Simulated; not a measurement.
# TiSe2 (P-3m1): settings compared, part 2 of 3

The steps go on from the part before.

## (3) Relaxation of the atoms, PBE (strained by -1 %)

The COD entry that gives the cell may itself be a prediction, so a difference from it is no test against experiment.

Contents of input.yaml:

```yaml
crystal:
  lattice:
    - [3.536, 0.0, 0.0]
    - [-1.768, 3.0622658278, 0.0]
    - [0.0, 0.0, 5.94396]
  atoms:
    - { symbol: Se, position: [0.6666666667, 0.3333333333, 0.7448] }
    - { symbol: Se, position: [0.3333333333, 0.6666666667, 0.2552] }
    - { symbol: Ti, position: [0.0, 0.0, 0.0] }
hamiltonian:
  xc: pbe
  pseudopotentials: { kind: paw }
kpoints:
  mp_grid: { grid: [9, 9, 5] }
scf:
  occupations: { method: fermi_dirac, width: 0.05 }
output:
  forces: true
  stress: true
  eigenvalues: true
relax:
  f_tol: 0.01
  max_steps: 40
```

Potentials or basis: built-in PAW.

Launch:

```console
$ dft run input.yaml --threads 2 --pin off --max-ram 5632MiB --backend cpu --events-out ev --progress --plain --runs-dir out
```

Log:

```text
Warning: output.stress: scf.convergence.dr2_threshold = 1e-7 eV (the SCF's general default) is looser than the 3e-10 eV advised for a printed stress (1e-10 eV for each atom of the cell: 3). What an SCF threshold leaves in a stress goes as its square root, and in the free energy as the threshold itself, and one threshold admits the most on a small cell: of the crystals measured, under no hybrid functional and no lock of the moments, on runs that ended without the residual-converged pass, on stresses that held no estimate of that error, the worst erred by over 100 MPa in a component at 1e-7 eV an atom and by under 5 at 1e-10. Every solve of this run answers to scf.convergence.dr2_threshold, and the tensor of one is reported: a single SCF on the reported geometry and on this run's grids (its basis.xc_grid and basis.ecutrho_ratio typed), with scf.convergence.dr2_threshold at 3e-10 eV or tighter, prints it and tightens no other solve. Else set scf.convergence.dr2_threshold to 3e-10 eV or tighter. The threshold is an SCF's pass mark: one that does not reach it within its budget of iterations ends unconverged, or closes short of it on a stop that the run arms, and scf.convergence.dr2_threshold's page says what that costs each kind of run
Warning: RAYON_NUM_THREADS=2 ignored (pool sized by the plan → 2); use --threads N
Engine: dft, aarch64-unknown-linux-gnu
Pseudopotentials: kind: paw
Pseudopotential: Se, paw, valence charge 16, recommended cutoff 420 eV (normal), Se.paw
Pseudopotential: Ti, paw, valence charge 12, recommended cutoff 420 eV (normal), Ti.paw
Functional definition: PBE
  parameter kappa = 0.804
  parameter beta = 0.06672455060314922
  exchange = pbe_x(kappa = kappa, mu = beta*pi^2/3)
  correlation = pbe_c(beta = beta)
Crystal: 3 atoms, lattice volume = 64.362 Å³
Basis set: ecut = 420 eV, 1285 PW (Γ), exchange–correlation on 48×48×80 points (8 copies of the dense FFT grid, shifted against one another)
Bands: 27, of which v1, the nominal top of the filled ones, is band 22 counted from 1 (21 counted from 0)
Symmetry: 12 space group operations
Space group: P-3m1 (ITA 164), of the structure as read, at distance tolerance 4.0e-5 Å
k-points: 50 of 405
Non-local potential: Se, projectors of the file, l = 0: 2, l = 1: 2, l = 2: 3, l = 3: 1
Non-local potential: Ti, projectors of the file, l = 0: 3, l = 1: 2, l = 2: 3, l = 3: 1
PAW form: soft (Blöchl's): semilocal exchange-correlation on the pseudo side does not see the compensation charge
PAW one-centre angular grid: Se, 590 points (default); XC on 64 Gauss nodes
PAW one-centre angular grid: Ti, 590 points (default); XC on 64 Gauss nodes
Initial density: superposition of atomic densities (neutral atoms: chi_scale 0, normalization atom), corrected by the library's trained network
Initial wavefunctions: pseudopotential atomic-orbital guess
Functional: x = pbe(κ = 0.804, μ = 0.2195149727645171), c = pbe(β = 0.06672455060314922)
SCF iter   1: F=—  HF=-13441.165058 eV  |F-HF|=—  |Δ(HF+E_count)|=         —  Δρ=2.33e-3  dr2=7.49e-3  ethr=1.77e-3  ⟨swp⟩=5.8  Hψ=5073  notcnv=0
preconditioner: auto → LDOS  [metal: Δε(μ)=0.056 eV  Ē_g=7.235 eV  σ=0.050 eV  W_gap=0.27  n_scr=22 (ndim 8)  ℏωp=18.5 eV  f_vac=0.030  D(μ)=0.76/eV (n_scr^D=2)  β→1.0]
SCF iter   2: F=—  HF=-13441.168139 eV  |F-HF|=—  |Δ(HF+E_count)|=   3.08e-3  Δρ=4.30e-3  dr2=2.67e-2  ethr=1.70e-5  ⟨swp⟩=2.0  Hψ=2316  notcnv=0
SCF iter   3: F=—  HF=-13441.165279 eV  |F-HF|=—  |Δ(HF+E_count)|=   2.86e-3  Δρ=4.93e-4  dr2=2.63e-4  ethr=1.70e-5  ⟨swp⟩=2.0  Hψ=1898  notcnv=0
SCF iter   4: F=—  HF=-13441.165291 eV  |F-HF|=—  |Δ(HF+E_count)|=   1.18e-5  Δρ=3.79e-5  dr2=7.47e-7  ethr=5.98e-7  ⟨swp⟩=2.2  Hψ=1889  notcnv=0
iter 5 did not close the SCF: its close was put off for the readings that it lacked (scf_convergence_deferred on its scf_iter line)
SCF iter   5: F=-13441.165291 eV  HF=-13441.165291 eV  |F-HF|=2.10e-7  |Δ(HF+E_count)|=   3.58e-7  Δρ=1.23e-5  dr2=1.12e-7  ethr=1.70e-9  ⟨swp⟩=2.0  Hψ=2398  notcnv=0
SCF iter   6: F=-13441.165291 eV  HF=-13441.165291 eV  |F-HF|=6.86e-9  |Δ(HF+E_count)|=   7.24e-8  Δρ=2.67e-6  dr2=9.15e-9  ethr=2.54e-10  ⟨swp⟩=1.9  Hψ=4314  notcnv=0
SCF 1 converged in 6 iterations: F = -13441.165291 eV  dr2 = 9.15e-9
relax step   1: F+E_penalty+E_count = -13441.16529100 eV  Δ(F+E_penalty+E_count) = +0.000e0 eV  max|allowed force component| = 2.245e-1 eV/Å  Δτ_max = 0.0000 Å  (6 SCF iters, dr2 threshold 2.50e-6 eV, accepted)
Initial density: handed on by an earlier stage of this run
Initial wavefunctions: those handed on with the density
iter 1 solved again at ethr=6.45e-6 eV; its pass at ethr=3.10e-3 eV (dr2=2.84e-3 eV) is discarded
SCF iter   1: F=—  HF=-13441.166876 eV  |F-HF|=—  |Δ(HF+E_count)|=         —  Δρ=2.32e-3  dr2=2.88e-3  ethr=6.45e-6  ⟨swp⟩=2.0  Hψ=4417  notcnv=0
preconditioner: auto → LDOS  [metal: Δε(μ)=0.047 eV  Ē_g=7.139 eV  σ=0.050 eV  W_gap=0.23  n_scr=22 (ndim 8)  ℏωp=18.5 eV  f_vac=0.022  D(μ)=0.77/eV (n_scr^D=2)  β→1.0]
SCF iter   2: F=—  HF=-13441.167048 eV  |F-HF|=—  |Δ(HF+E_count)|=   1.72e-4  Δρ=1.48e-3  dr2=3.09e-3  ethr=6.45e-6  ⟨swp⟩=2.0  Hψ=2650  notcnv=0
SCF iter   3: F=—  HF=-13441.166175 eV  |F-HF|=—  |Δ(HF+E_count)|=   8.73e-4  Δρ=2.94e-4  dr2=2.69e-4  ethr=6.45e-6  ⟨swp⟩=2.1  Hψ=2088  notcnv=0
SCF iter   4: F=—  HF=-13441.166125 eV  |F-HF|=—  |Δ(HF+E_count)|=   4.93e-5  Δρ=2.00e-4  dr2=4.27e-5  ethr=6.11e-7  ⟨swp⟩=2.0  Hψ=1645  notcnv=0
SCF iter   5: F=-13441.166119 eV  HF=-13441.166121 eV  |F-HF|=1.41e-6  |Δ(HF+E_count)|=   4.59e-6  Δρ=4.54e-5  dr2=1.61e-6  ethr=7.16e-9  ⟨swp⟩=4.0  Hψ=5675  notcnv=0
SCF 2 converged in 5 iterations: F = -13441.166119 eV  dr2 = 1.61e-6
relax step   2: F+E_penalty+E_count = -13441.16611933 eV  Δ(F+E_penalty+E_count) = -8.283e-4 eV  max|allowed force component| = 1.990e-1 eV/Å  Δτ_max = 0.0365 Å  (5 SCF iters, dr2 threshold 3.15e-6 eV, accepted)
SCF iter   1: F=—  HF=-13441.169717 eV  |F-HF|=—  |Δ(HF+E_count)|=         —  Δρ=1.14e-3  dr2=7.11e-4  ethr=1.56e-5  ⟨swp⟩=2.1  Hψ=2794  notcnv=0
preconditioner: auto → LDOS  [metal: Δε(μ)=0.051 eV  Ē_g=7.168 eV  σ=0.050 eV  W_gap=0.25  n_scr=22 (ndim 8)  ℏωp=18.5 eV  f_vac=0.026  D(μ)=0.76/eV (n_scr^D=2)  β→1.0]
SCF iter   2: F=—  HF=-13441.169814 eV  |F-HF|=—  |Δ(HF+E_count)|=   9.70e-5  Δρ=7.53e-4  dr2=7.66e-4  ethr=1.61e-6  ⟨swp⟩=2.0  Hψ=3048  notcnv=0
SCF iter   3: F=—  HF=-13441.169592 eV  |F-HF|=—  |Δ(HF+E_count)|=   2.23e-4  Δρ=1.35e-4  dr2=4.99e-5  ethr=1.61e-6  ⟨swp⟩=2.3  Hψ=2015  notcnv=0
SCF iter   4: F=—  HF=-13441.169580 eV  |F-HF|=—  |Δ(HF+E_count)|=   1.15e-5  Δρ=7.18e-5  dr2=5.68e-6  ethr=1.13e-7  ⟨swp⟩=2.0  Hψ=1645  notcnv=0
SCF iter   5: F=-13441.169578 eV  HF=-13441.169580 eV  |F-HF|=1.13e-6  |Δ(HF+E_count)|=   4.52e-7  Δρ=3.54e-5  dr2=1.20e-6  ethr=5.63e-9  ⟨swp⟩=5.0  Hψ=5019  notcnv=0
SCF 3 converged in 5 iterations: F = -13441.169578 eV  dr2 = 1.20e-6
relax step   3: F+E_penalty+E_count = -13441.16957843 eV  Δ(F+E_penalty+E_count) = -3.459e-3 eV  max|allowed force component| = 5.789e-3 eV/Å  Δτ_max = 0.0178 Å  (5 SCF iters, dr2 threshold 2.48e-6 eV, accepted)
iter 1 solved again at ethr=2.73e-9 eV; its pass at ethr=3.10e-3 eV (dr2=1.20e-6 eV) is discarded
SCF iter   1: F=—  HF=-13441.169515 eV  |F-HF|=—  |Δ(HF+E_count)|=         —  Δρ=3.55e-5  dr2=1.20e-6  ethr=2.73e-9  ⟨swp⟩=1.0  Hψ=3900  notcnv=0
preconditioner: auto → LDOS  [metal: Δε(μ)=0.051 eV  Ē_g=7.171 eV  σ=0.050 eV  W_gap=0.25  n_scr=22 (ndim 8)  ℏωp=18.5 eV  f_vac=0.026  D(μ)=0.76/eV (n_scr^D=2)  β→1.0]
SCF iter   2: F=—  HF=-13441.169580 eV  |F-HF|=—  |Δ(HF+E_count)|=   6.48e-5  Δρ=7.10e-5  dr2=5.68e-6  ethr=2.73e-9  ⟨swp⟩=2.0  Hψ=2472  notcnv=0
SCF iter   3: F=-13441.169579 eV  HF=-13441.169579 eV  |F-HF|=2.30e-8  |Δ(HF+E_count)|=   6.98e-7  Δρ=2.99e-6  dr2=2.60e-8  ethr=2.27e-10  ⟨swp⟩=3.0  Hψ=5364  notcnv=0
SCF 4 converged in 3 iterations: F = -13441.169579 eV  dr2 = 2.60e-8
relax step   4: F+E_penalty+E_count = -13441.16957940 eV  Δ(F+E_penalty+E_count) = -9.671e-7 eV  max|allowed force component| = 5.593e-3 eV/Å  Δτ_max = 0.0000 Å  (3 SCF iters, accepted)
SCF converged after 3 iterations
Free energy (F): -13441.169579 eV
Harris-Foulkes:  -13441.169579 eV  (|F-HF|=2.30e-8)
Internal energy: -13441.163319 eV  (E = F + TS)
E sigma→0 (E₀):  -13441.166449 eV
Entropy (-TS):   -0.006261 eV (-2.087 meV/atom)
Fermi energy:    9.822321 eV
--- Per-component energies (eV) ---
  E_band       = -915.755688
  E_kinetic    = 509.510973
  E_local      = -5706.312569  (includes V_loc(G=0)·N_el)
  E_nonlocal   = -1184.981455
  E_hartree    = 2758.409327
  E_xc         = -307.027513
  E_vxc        = -319.829309  (∫ρ·V_xc dr)
  E_paw        = -4869.005017  (= ΣΔE_a)
  E_vpaw       = 269.035686  (= ΣTr[D̂ρ^β])
  E_aug_tail   = -0.001079  (compensation charges beyond the density's cutoff)
  E_ewald      = -4641.755987
  E_smearing   = -0.006261  (= −TS)
  E_closure    = -0.000000  (closes the sum)
  Σ components = -13441.169579   (vs F -13441.169579, Δ=0.00e0)
--- Forces (eV/Å), atoms counted from 1 ---
  atom   1  Se     0.00000000    -0.00000000    -0.00559289
  atom   2  Se     0.00000000     0.00000000     0.00559289
  atom   3  Ti     0.00000000    -0.00000000     0.00000000
  max |Σ_I F_I| component: 1.16e-18 eV/Å
--- Stress (GPa, compression-positive) ---
        0.973241       0.000000      -0.000000
        0.000000       0.973241      -0.000000
       -0.000000      -0.000000       2.278715
  P = ⅓ Tr σ = 1.4084 GPa (14.084 kbar)
--- Band table (eV; the first three rows and the last of 50) ---
  k-point 0: bands = ["-47.7643", "-37.4919", "-37.4919", "-37.4919", "-37.4919", "-37.4844", "-37.4844", "-37.4838", "-37.4838", "-37.4803", "-37.4798", "-23.9937", "-23.9834", "-23.9834", "-4.1770", "-2.6937", "4.4121", "7.5077", "7.5077", "10.0866", "10.2843", "10.2843", "10.2934", "10.2934", "10.4665", "13.0937", "13.0937"]
  k-point 1: bands = ["-47.7643", "-37.4921", "-37.4921", "-37.4916", "-37.4916", "-37.4844", "-37.4844", "-37.4839", "-37.4839", "-37.4802", "-37.4798", "-23.9937", "-23.9834", "-23.9834", "-4.0753", "-2.8663", "4.8025", "7.5292", "7.5292", "9.0379", "10.1991", "10.1991", "10.2826", "10.2826", "10.8769", "13.2213", "13.2213"]
  k-point 2: bands = ["-47.7643", "-37.4923", "-37.4923", "-37.4915", "-37.4915", "-37.4843", "-37.4843", "-37.4839", "-37.4839", "-37.4801", "-37.4800", "-23.9938", "-23.9833", "-23.9833", "-3.8147", "-3.2346", "5.7716", "7.5657", "7.5657", "7.5891", "10.0642", "10.0642", "10.2705", "10.2705", "11.0357", "13.4240", "13.4240"]
  k-point 49: bands = ["-47.7563", "-37.4917", "-37.4911", "-37.4911", "-37.4902", "-37.4843", "-37.4843", "-37.4842", "-37.4838", "-37.4790", "-37.4790", "-24.0447", "-24.0447", "-23.9709", "-2.3944", "-2.3944", "5.5344", "5.5344", "5.9399", "6.7590", "7.7117", "7.7117", "10.9375", "11.0985", "11.0985", "13.1604", "13.1604"]
--- Relaxed structure (4 steps of the walk, 4 accepted, 0 SCFs on fresh bases) ---
  F+E_penalty+E_count = -13441.16957940 eV   max|allowed force component| = 5.593e-3 eV/Å
  atoms:
    - { symbol: Se, position: [0.6666666666666666, 0.3333333333333333, 0.7416550984747711] }
    - { symbol: Se, position: [0.3333333333333333, 0.6666666666666666, 0.258344901525229] }
    - { symbol: Ti, position: [-8.644734780268937e-34, 1.3976070535809738e-35, 0.0] }
```

It took 14 s on 2 threads of Arm Neoverse N1, shared host; peak memory 0.4 GiB.

Results:

| Quantity | Value |
| --- | --- |
| Free energy | -13441.1696 eV |
| Energy gained by relaxing | 1.4 meV/atom |
| Ionic steps | 4 |
| Pressure after relaxing | 1.4 GPa |
| Largest force after relaxing | 0.006 eV/Å |
| Band gap on the k mesh | none (metal or under the smearing width) |

Forces in eV/Å, atoms in the order of the input:
```
Se   0.000  0.000 -0.006
Se   0.000  0.000  0.006
Ti   0.000  0.000  0.000
```

Step by step:
| step | energy change (eV) | largest force (eV/Å) |
| --- | --- | --- |
| 1 | 0.0000 | 0.2245 |
| 2 | -0.0008 | 0.1990 |
| 3 | -0.0043 | 0.0058 |
| 4 | -0.0043 | 0.0056 |

Final structure:
```yaml
crystal:
  lattice:
    - [3.53600, 0.00000, 0.00000]
    - [-1.76800, 3.06227, 0.00000]
    - [0.00000, 0.00000, 5.94396]
  atoms:
    - { symbol: Se, position: [0.66667, 0.33333, 0.74166] }
    - { symbol: Se, position: [0.33333, 0.66667, 0.25834] }
    - { symbol: Ti, position: [0.00000, 0.00000, 0.00000] }
```

Levels at points of the mesh, in eV from the Fermi level:
```
           k point  band 18  band 19  band 20  band 21  band 22  band 23  band 24  band 25  band 26  band 27
(0.00, 0.00, 0.00)    -2.31    -2.31     0.26     0.46     0.46     0.47     0.47     0.64     3.27     3.27
```

Caveat: this functional lacks dispersion, which binds the layers, so the pressure and a relaxed spacing across them are unreliable; the thresholds are loose for stress.

## (4) Relaxation of the atoms, PBE

input.yaml, as its differences from that of step 3:

```diff
@@ -4,3 +4,3 @@
     - [-1.768, 3.0622658278, 0.0]
-    - [0.0, 0.0, 5.94396]
+    - [0.0, 0.0, 6.004]
   atoms:
@@ -20,2 +20,6 @@
   eigenvalues: true
+  write_density: true
+  write_potential: true
+  elf: true
+  volumetric_format: npy
 relax:
```

Launch:

```console
$ dft run input.yaml --threads 2 --pin off --max-ram 5632MiB --backend cpu --events-out ev --progress --plain --runs-dir out
```

Run time: 16 s. Hardware: 2 threads of Arm Neoverse N1, shared host; peak memory 0.4 GiB.

Results (log left out):

* Free energy: -13441.1777 eV
* Energy gained by relaxing: 0.2 meV/atom
* Ionic steps: 4
* Pressure after relaxing: 1.1 GPa
* Band gap on the k mesh: none (metal or under the smearing width)

Stress tensor (GPa, compression positive):
```
0.83 0.00 0.00
0.00 0.83 0.00
0.00 0.00 1.78
```

Step by step:
```csv
step,energy change (eV),largest force (eV/Å)
1,0.0000,0.0719
2,-0.0001,0.0661
3,-0.0004,0.0007
4,-0.0004,0.0006
```

Final structure:
```yaml
crystal:
  lattice:
    - [3.53600, 0.00000, 0.00000]
    - [-1.76800, 3.06227, 0.00000]
    - [0.00000, 0.00000, 6.00400]
  atoms:
    - { symbol: Se, position: [0.66667, 0.33333, 0.74376] }
    - { symbol: Se, position: [0.33333, 0.66667, 0.25624] }
    - { symbol: Ti, position: [0.00000, 0.00000, 0.00000] }
```

Levels at points of the mesh, in eV from the Fermi level:
```tsv
k point	band 18	band 19	band 20	band 21	band 22	band 23	band 24	band 25	band 26	band 27
(0.00, 0.00, 0.00)	-2.29	-2.29	0.19	0.47	0.47	0.48	0.48	0.64	3.29	3.29
```

Caveat: this functional lacks dispersion, which binds the layers, so the pressure and a relaxed spacing across them are unreliable; the thresholds are loose for stress.

(Continued in part 3 of 3.)
